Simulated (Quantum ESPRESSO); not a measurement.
Crystal: Te2Pd (Merenskyite).

```
Te Pd
1.0
     4.03650    0.00000    0.00000
    -2.01825    3.49571    0.00000
     0.00000    0.00000    5.12620
Te Pd
2 1
Direct
  0.66667 0.33333 0.75000
  0.33333 0.66667 0.25000
  0.00000 0.00000 0.00000
```

Base run:

| Item | Value |
| --- | --- |
| Program | Quantum ESPRESSO 7.5 |
| Functional | LDA |
| Potentials or basis | GBRV 1.5 LDA |
| Cutoff | 612 eV |
| Density cutoff | 4898 eV |
| k mesh | 8 × 8 × 5 |
| Occupations | fermi-dirac, width 0.05 eV |
| Spin | no spin polarisation |

Its results: band gap on the k mesh none (metal or under the smearing width); pressure 1.5 GPa; largest force 0.760 eV/Å.

Task: The run is repeated on the same cell with these changes: functional from LDA to PBEsol; potentials or basis from GBRV 1.5 LDA to GBRV 1.5 PBEsol. What comes out?

Result: Band gap on the k mesh none (metal or under the smearing width); pressure 3.5 GPa; largest force 0.898 eV/Å.

Caveats: spin-orbit coupling is left out, which moves the levels of the heavy elements; the cell's inner coordinates are idealised or old, which leaves forces on the atoms.

Wall-clock times with 3 atoms in the input: LDA band structure, 56 s; PBEsol band structure, 60 s. They ran on 2 MPI ranks of Arm Neoverse V2. Each time covers all that its run computed. The hosts were shared with other jobs, which can slow a run.
